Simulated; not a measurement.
# MgGeN2: properties at the relaxed cell

An exercise on one series of results from a longer session: the logs are not shown, and one member is left open.

Program: an electronic-structure code. Level of theory: DFT PBE, scalar-relativistic, plane waves, PAW. These are calculated values, not measurements.

1 further run of the same task is left out (set aside as unsound or not needed).

**Starting point**

It takes space group Pna2_1 (No. 33, orthorhombic). The conventional cell has a = 5.554 Å, b = 6.666 Å, c = 5.227 Å, α = 90.00°, β = 90.00°, γ = 90.00°. Mg (site symmetry 1) is surrounded by 4 N at 2.09 to 2.12 Å. Ge (site symmetry 1) has 4 N at 1.87 to 1.89 Å as nearest neighbours. N (site symmetry 1) has 2 Ge at 1.89 Å and 2 Mg at 2.11 to 2.12 Å as nearest neighbours. N (site symmetry 1) has 2 Ge at 1.87 to 1.89 Å and 2 Mg at 2.09 Å as nearest neighbours.

Structure file:

```
CELL_PARAMETERS angstrom
5.55352 0.00000 0.00000
0.00000 6.66558 0.00000
0.00000 0.00000 5.22723
ATOMIC_POSITIONS crystal
Mg 0.58516 0.87660 0.00027
Mg 0.91484 0.37660 0.50027
Mg 0.41484 0.12340 0.50027
Mg 0.08516 0.62340 0.00027
Ge 0.07353 0.12581 0.00740
Ge 0.92647 0.87419 0.50740
Ge 0.42647 0.62581 0.50740
Ge 0.57353 0.37419 0.00740
N 0.60027 0.85683 0.40497
N 0.39973 0.14317 0.90497
N 0.89973 0.35683 0.90497
N 0.10027 0.64317 0.40497
N 0.56036 0.39272 0.36736
N 0.06036 0.10728 0.36736
N 0.93964 0.89272 0.86736
N 0.43964 0.60728 0.86736
```

It goes back to an entry of the Materials Project.

It is the result of an earlier relaxation at this level (volume 12.09 Å³/atom; gap on the mesh: 2.61 eV).

Set-up of the first run:

input.yaml reads:

```yaml
crystal:
  lattice:
    - [5.5535214663, 0.0, 0.0]
    - [0.0, 6.6655756411, 0.0]
    - [0.0, 0.0, 5.2272336876]
  atoms:
    - { symbol: Mg, position: [0.5851569369, 0.8766042804, 1.0002673477] }
    - { symbol: Mg, position: [0.9148430631, 0.3766042804, 0.5002673477] }
    - { symbol: Mg, position: [0.4148430631, 0.1233957196, 0.5002673477] }
    - { symbol: Mg, position: [0.0851569369, 0.6233957196, 1.0002673477] }
    - { symbol: Ge, position: [0.0735323285, 0.1258051496, 0.0073971143] }
    - { symbol: Ge, position: [0.9264676715, 0.8741948504, 0.5073971143] }
    - { symbol: Ge, position: [0.4264676715, 0.6258051496, 0.5073971143] }
    - { symbol: Ge, position: [0.5735323285, 0.3741948504, 0.0073971143] }
    - { symbol: "N", position: [0.60026839, 0.8568265142, 0.4049742309] }
    - { symbol: "N", position: [0.39973161, 0.1431734858, 0.9049742309] }
    - { symbol: "N", position: [0.89973161, 0.3568265142, 0.9049742309] }
    - { symbol: "N", position: [0.10026839, 0.6431734858, 0.4049742309] }
    - { symbol: "N", position: [0.5603649068, 0.3927170953, 0.3673613071] }
    - { symbol: "N", position: [0.0603649068, 0.1072829047, 0.3673613071] }
    - { symbol: "N", position: [0.9396350932, 0.8927170953, 0.8673613071] }
    - { symbol: "N", position: [0.4396350932, 0.6072829047, 0.8673613071] }
basis:
  ecutwfc: 420
kpoints:
  mp_grid: { grid: [4, 4, 6] }
hamiltonian:
  xc: pbesol
scf:
  occupations: { method: gaussian, width: 0.02 }
output:
  forces: true
  stress: true
  eigenvalues: true
relax:
  adjacent_minimum: "off"
  f_tol: 0.005
  max_steps: 50
  cell: { stress_tol: 0.05 }
```

Started as:

```
$ dft run input.yaml --threads 8 --pin off --max-ram 22528MiB --backend cpu --events-out ev --progress --plain --runs-dir out
```

Among the steps run: Relaxing with PBEsol; Relaxing with PBE+D3(BJ); Relaxing with LDA; The cell under r2SCAN.

One of the session's tables, all rows but one given; the rest of the session is left out.

It belongs to the step «Relaxed cells side by side». 

| functional | a (Å) | b (Å) | c (Å) | volume (Å³/atom) | gap on the mesh (eV) |
| --- | --- | --- | --- | --- | --- |
| PBE | 5.554 | 6.666 | 5.227 | 12.09 | 2.61 |
| PBEsol | 5.502 | 6.625 | 5.177 | 11.79 | 2.74 |
| PBE+D3(BJ) | ? | ? | ? | ? | ? |
| LDA | 5.452 | 6.557 | 5.129 | 11.46 | 3.00 |
| r2SCAN | 5.497 | 6.606 | 5.171 | 11.74 | 3.35 |

Q: Estimate the row for PBE+D3(BJ) from the others.

**Answer.** a (Å): 5.508; b (Å): 6.617; c (Å): 5.182; volume (Å³/atom): 11.81; gap on the mesh (eV): 2.78. In the column «a (Å)» it lies between PBEsol (5.502) and PBE (5.554).

Wall-clock times with 16 atoms in the input, where recorded: LDA cell relaxation, 2 min; r2SCAN cell relaxation, 2.1 min; PBE+D3(BJ) cell relaxation, 2.1 min; PBEsol cell relaxation, 2.5 min. They ran on 8 threads of Intel Xeon at 2.5 GHz (Skylake/Cascade Lake). Each time covers all that its run computed. The hosts were shared, so the times are rough. The program was a development build.
